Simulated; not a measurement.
## A run on ThGeO4

```yaml
crystal:
  lattice:
    - [-3.615, 3.615, 3.2695]
    - [3.615, -3.615, 3.2695]
    - [3.615, 3.615, -3.2695]
  atoms:
    - { symbol: Th, position: [0.0, 0.0, 0.0] }
    - { symbol: Th, position: [0.75, 0.25, 0.5] }
    - { symbol: Ge, position: [0.5, 0.5, 0.0] }
    - { symbol: Ge, position: [0.25, 0.75, 0.5] }
    - { symbol: O, position: [0.5051433612, 0.3216785238, 0.1834648374] }
    - { symbol: O, position: [0.0716785238, 0.3882136864, 0.3165351626] }
    - { symbol: O, position: [0.1382136864, 0.3216785238, 0.8165351626] }
    - { symbol: O, position: [0.0716785238, 0.7551433612, 0.6834648374] }
    - { symbol: O, position: [0.2448566388, 0.9283214762, 0.3165351626] }
    - { symbol: O, position: [0.6783214762, 0.4948566388, 0.8165351626] }
    - { symbol: O, position: [0.6117863136, 0.9283214762, 0.6834648374] }
    - { symbol: O, position: [0.6783214762, 0.8617863136, 0.1834648374] }
kpoints:
  mp_grid: { grid: [5, 5, 5] }
scf:
  occupations: { method: fermi_dirac, width: 0.02 }
hamiltonian:
  xc: pbe
  pseudopotentials: { kind: paw, source: jth }
output:
  forces: true
  stress: true
  populations: true
  efg:
    quadrupole_moments_barn: { Ge: -0.196, O: -0.02558 }
    contact_densities: true
```

```sh
dft run input.yaml --threads 1 --pin off --max-ram 3072MiB --backend cpu --events-out ev --progress --plain --runs-dir out
```

(1) Does this calculation finish, and if not, why?

Answers

(1) The program refused the input. The program says:

```
Error: no pseudopotential record for Th at <dir> Nothing was run.
  By this build's list the table `kind: paw`, `source: jth` of `hamiltonian.pseudopotentials` has no Th in this build's library.
Fix: take Th from another table that serves this run, or name a record of your own for Th alone.
  `kind`, and `accuracy` or `source` (`level` with this project's own files alone, `core` of norm-conserving files with no table named), under `hamiltonian.pseudopotentials` apply to every element of the deck. For PBE this build's library has files of Th, which may not all serve this run, under
    kind: paw      source: dft (the limits of `source: dft`: that key's Limitations) …
```

Against a sound input the change was `hamiltonian.pseudopotentials`: {kind: paw} → {kind: paw, source: jth}.

With the sound settings the run converges and gives V_zz (10²¹ V/m²) Th 2.93 (η 0.00), Ge -5.41 (η 0.00), O 8.84 (η 0.11). These hold for the positions as typed, which a relaxation reached. At this cell the PBE pressure is 5 GPa, so with PBE the cell would grow if it were relaxed. Spin–orbit coupling is left out, which shifts gradients on Th by tens of per cent.
